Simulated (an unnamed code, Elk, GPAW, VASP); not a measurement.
**Al2Pt: 4 runs at one level of theory**

```xyz
3
Lattice="0.0000 2.9550 2.9550 2.9550 0.0000 2.9550 2.9550 2.9550 0.0000" Properties=species:S:1:pos:R:3 pbc="T T T"
Pt    0.0000    0.0000    0.0000
Al    4.4325    4.4325    4.4325
Al    1.4775    1.4775    1.4775
```

Alike in all runs: task equation of state; functional PBEsol; k mesh 8 × 8 × 8; occupations fermi-dirac, width 0.05 eV; no spin polarisation; no spin-orbit coupling.

| program and potentials | plane-wave cutoff (eV) | notes | equilibrium volume (Å³/atom) | bulk modulus (GPa) |
| --- | --- | --- | --- | --- |
| unnamed code, all-electron LAPW, scalar-relativistic | - | - | ? | ? |
| GPAW, PAW data sets generated for this functional | 600 | - | 17.14 | 137.8 |
| VASP, PBE PAW files Al, Pt, 520 eV | 520 | potentials made for PBE | 17.08 | 139.2 |
| Elk, all-electron APW+lo, large basis | - | - | 17.09 | 138.1 |

Task: Estimate from the other rows what the run with the unnamed code, all-electron LAPW, scalar-relativistic gave.

Result: Equilibrium volume 17.08 Å³/atom; bulk modulus 138.2 GPa. The other rows, which needn't bracket it: equilibrium volume 17.08 to 17.14; bulk modulus 137.8 to 139.2.

Time and hardware:

- unnamed code: 55 s of wall time on 2 threads of an Arm Neoverse V1.
- GPAW: on 1 thread of an Intel Xeon Platinum 8488C (Sapphire Rapids), started by `gpaw-setup -f PBEsol Al Pt; OMP_NUM_THREADS=1 python run.py`.
- VASP: on 1 core of an AMD EPYC 7R43 (Zen 3), started by `mpirun -np 1 vasp_std > vasp.out`.
- Elk: on 4 threads of an Arm Neoverse V1, started by `OMP_NUM_THREADS=4 elk`.

Timed once on a shared host, so it is rough. Covers the whole scan over volumes. The unnamed code was a development build.
